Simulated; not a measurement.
Crystal: EuMg2Bi2.

```
Bi Eu Mg
1.0
     4.77160    0.00000    0.00000
    -2.38580    4.13233    0.00000
     0.00000    0.00000    7.83650
Bi Eu Mg
2 1 2
Direct
  0.33333 0.66667 0.75008
  0.66667 0.33333 0.24992
  0.00000 0.00000 0.00000
  0.33333 0.66667 0.37240
  0.66667 0.33333 0.62760
```

| Item | Value |
| --- | --- |
| Program | unnamed code |
| Task | relaxation of cell and atoms |
| Functional | BLYP |
| Dispersion | D3(BJ) |
| Potentials or basis | built-in PAW |
| Cutoff | 420 eV (not typed: the program's choice for these potentials) |
| k mesh | 7 × 7 × 4 |
| Occupations | fermi-dirac, width 0.05 eV |
| Spin | collinear spin, ferromagnetic start |
| Starting moments | [0.0, 0.0, 7.0, 0.0, 0.0] μB |

At the start: volume 30.90 Å³/atom.

Problem. How do energy, volume and symmetry change on relaxing?

Solution. It ends after 5 steps and the volume is 29.43 Å³/atom (-4.8 %); space group P-3m1 (No. 164, to 0.05 Å); moment 7.00 μB per cell.

The path:
```tsv
step	energy change (eV)	largest force (eV/Å)	volume (Å³)
1	0.0000	0.0165	154.52
2	-0.0440	0.0324	146.61
3	-0.0450	0.0214	147.17
4	-0.0451	0.0068	147.17
5	-0.0431	0.0067	147.17
```

Final structure:
```cif
data_structure
_symmetry_space_group_name_H-M 'P 1'
_symmetry_Int_Tables_number 1
_cell_length_a 4.7103
_cell_length_b 4.7103
_cell_length_c 7.6596
_cell_angle_alpha 90.000
_cell_angle_beta 90.000
_cell_angle_gamma 120.000
_cell_volume 147.17
loop_
_atom_site_label
_atom_site_type_symbol
_atom_site_fract_x
_atom_site_fract_y
_atom_site_fract_z
_atom_site_occupancy
Bi1 Bi 0.33333 0.66667 0.75275 1
Bi2 Bi 0.66667 0.33333 0.24725 1
Eu1 Eu 0.00000 0.00000 0.00000 1
Mg1 Mg 0.33333 0.66667 0.37182 1
Mg2 Mg 0.66667 0.33333 0.62818 1
```

Caveat: the plane-wave basis is chosen anew once the cell has moved, so the energies of steps on either side of that aren't comparable; without U or exact exchange the f levels are misplaced, which can shift volumes; the PAW data sets come from PBE, with cores solved anew for the run's functional, which leaves a small shift of forces and pressure.

The BLYP+D3(BJ) cell relaxation behind this (5 atoms in its input) took 39 s of wall time on 2 threads of Intel Xeon 6975P-C (Granite Rapids), with a peak memory of 0.72 GiB. The command was `dft run input.yaml --threads 2 --pin off --max-ram 5632MiB --backend cpu --events-out ev --progress --plain --runs-dir out`. The host was shared with other jobs. The program was a development build.
